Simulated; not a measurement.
# Fe: the effect of functional

Crystal: Fe.

```
Fe
1.0
     0.00000    1.94174    1.96511
     1.49844    0.00000    1.96511
     1.49844    1.94174    0.00000
Fe
1
Direct
  0.00000 0.00000 0.00000
```

Alike in all runs:

| Property | Result |
| --- | --- |
| Program | unnamed code |
| Task | band structure |
| Potentials or basis | all-electron LAPW, scalar-relativistic |
| Cutoff | 316 eV (chosen from the basis error) |
| Basis error allowed | 0.001 eV/atom |
| k mesh | 13 × 13 × 13 |
| Occupations | fermi-dirac, width 0.05 eV |
| Spin | collinear spin, ferromagnetic start |
| Starting moments | [3.0] μB |

```tsv
functional	pressure (GPa)	moment (μB)
PBEsol	?	?
LDA	-18.8	2.14
r2SCAN	6.5	2.64
```

Task: What does the run with functional PBEsol give?

Result: Pressure -10.5 GPa; moment 2.17 μB.

Wall time of the runs: LDA band structure, 36 s; PBEsol band structure, 38 s; r2SCAN band structure, 54 s. They ran on 2 threads of AMD EPYC 7R43 (Zen 3). This isn't a like-for-like benchmark. The hosts were shared, so the times are rough. The program was a development build.
